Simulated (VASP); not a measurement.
Set up this calculation in VASP 6.6.1, as the native input.

| Property | Result |
| --- | --- |
| Task | relaxation of shape and atoms at fixed volume |
| Functional | PBE |
| Dispersion | D3(BJ) |
| Potentials or basis | VASP PAW PBE potentials, release 64 (Si, O) |
| Cutoff | 600 eV |
| k mesh | 6 × 6 × 5 |
| Occupations | gaussian, width 0.03 eV |
| Spin | no spin polarisation |
| Further INCAR settings | ALGO = Normal; EDIFF = 1e-07; IBRION = 2; EDIFFG = -0.01; NSW = 40; ISIF = 4 |

The structure of SiO2 (Quartz) lies in POSCAR:

```
SiO2                                    
1.0
    4.8782755084     -0.0000000000      0.0000000000
   -2.4391377542      4.2247105169      0.0000000000
   -0.0000000000      0.0000000000      5.3839025803
  Si              O             
     3     6
Direct
     0.5345285951607902    1.0000000000000000    0.3333333332999970
     0.0000000000000000    0.5345285951607902    0.6666666667000030
     0.4654714048392097    0.4654714048392097    0.0000000000000000
     0.1354781726754608    0.4101542331667137    0.8871536313824081
     0.5898457668332864    0.7253239395087471    0.2204869646824051
     0.2746760604912528    0.8645218273245392    0.5538202980824111
     0.4101542331667137    0.1354781726754608    0.1128463686175919
     0.7253239395087471    0.5898457668332864    0.7795130353175949
     0.8645218273245392    0.2746760604912528    0.4461797019175889
```

The cell isn't the ideal one: a relaxed cell with its volume scaled by 0.98.

The input as run:

INCAR

```
SYSTEM = SiO2
PREC     = Accurate       ! precision mode
ENCUT    = 600            ! plane-wave cutoff, eV
EDIFF    = 1E-7           ! SCF threshold, eV
ISMEAR   = 0              ! smearing method
SIGMA    = 0.03           ! smearing width, eV
LREAL    = .FALSE.        ! projectors in reciprocal space
LASPH    = .TRUE.         ! aspherical terms in the spheres
NELM     = 80             ! most SCF steps
ALGO     = Normal         ! electronic algorithm
ISIF     = 4              ! what is computed and relaxed
LWAVE    = .FALSE.        ! write WAVECAR
LCHARG   = .FALSE.        ! write CHGCAR
GGA      = PE             ! functional
IVDW     = 12             ! dispersion correction
IBRION   = 2              ! ionic algorithm
NSW      = 40             ! ionic steps
EDIFFG   = -0.01          ! ionic threshold
KPAR     = 4
```

KPOINTS

```
regular mesh
0
G
  6 6 5
  0 0 0
```

Potentials or basis: VASP PAW PBE potentials, release 64 (Si, O).

Launch:

```bash
$ cat potpaw_PBE.64/Si/POTCAR potpaw_PBE.64/O/POTCAR > POTCAR
$ mpirun -np 4 vasp_std > vasp.out
```

Results of the run:

```
Energy gained by relaxing    : 2.4 meV/atom
Ionic steps                  : 17
Pressure after relaxing      : 0.8 GPa
Largest force after relaxing : 0.008 eV/Å
Band gap on the k mesh       : 5.90 eV, indirect (least direct gap 6.16 eV)
Dispersion energy per atom   : -0.146 eV
```

Caveat: an odd mesh through Γ misses points on the zone boundary, where band edges often lie.

Run time: 4.5 min on 4 MPI ranks on Intel(R) Xeon(R) Platinum 8259CL CPU @ 2.50GHz (Skylake/Cascade Lake) (shared host), peak memory 0.32 GiB a rank.
